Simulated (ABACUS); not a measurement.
Crystal: FeBiO3.

```
Bi Fe O
1.0
     2.78471    1.60776    2.29756
    -2.78471    1.60776    2.29756
     0.00000   -3.21551    2.29756
Bi Fe O
1 1 3
Direct
  0.00000 0.00000 0.00000
  0.50000 0.50000 0.50000
  0.50000 0.50000 0.00000
  0.50000 0.00000 0.50000
  0.00000 0.50000 0.50000
```

Measurements of this composition are mostly on another form, of space group No. 161.

* Program: ABACUS 3.10.1
* Task: single point
* Functional: PBE
* Potentials or basis: PseudoDojo NC SR 0.4.1 PBE standard
* Cutoff: 1225 eV
* Density cutoff: 4898 eV
* Basis: plane waves
* k mesh: 7 × 7 × 7
* Occupations: fermi-dirac, width 0.05 eV
* Spin: collinear spin, ferromagnetic start
* Starting moments: [0.0, 3.0, 0.0, 0.0, 0.0] μB

On this cell: pressure -8.8 GPa; largest force under 0.003 eV/Å; net moment 3.51 μB per cell; band gap on the k mesh none (metal or under the smearing width).

The same run follows on a disturbed copy (atoms moved at random, drawn with an rms of 0.05 Å):

```
Bi Fe O
1.0
     2.78471    1.60776    2.29756
    -2.78471    1.60776    2.29756
     0.00000   -3.21551    2.29756
Bi Fe O
1 1 3
Direct
  0.99272 0.99453 0.00540
  0.50259 0.49610 0.50478
  0.49876 0.50260 0.00393
  0.50149 0.00047 0.50551
  0.99255 0.49235 0.49718
```

What does the disturbed cell give?

The energy (extrapolated to zero smearing) moves by +1.8 meV/atom; pressure -8.6 GPa; largest force 0.442 eV/Å; net moment 3.51 μB per cell; band gap on the k mesh none (metal or under the smearing width).

Forces on the atoms (eV/Å):
```
Bi  -0.033 -0.134 -0.032
Fe  -0.384 -0.061 -0.200
O    0.011  0.049  0.028
O    0.156 -0.047 -0.105
O    0.250  0.193  0.310
```

Stress tensor (GPa, compression positive):
```
-8.27  0.04  0.07
 0.04 -8.30  0.07
 0.07  0.07 -9.23
```

Caveats: spin-orbit coupling is left out, which moves the levels of the heavy elements; a cell with one magnetic atom can't hold antiferromagnetic order, which such compounds often take; semilocal functionals often make such compounds metallic where correlation or magnetic order opens a gap, which also shifts bond lengths.

Timing: of two timed runs behind this (PBE single point; inputs of 5 atoms), the shorter took 40 s of wall time and the longer 2 min, on 4 MPI ranks of AMD EPYC 9R45 (Zen 5). Launch command: `OMP_NUM_THREADS=1 mpirun -np 4 abacus > log`. The hosts were shared, so the times are rough.
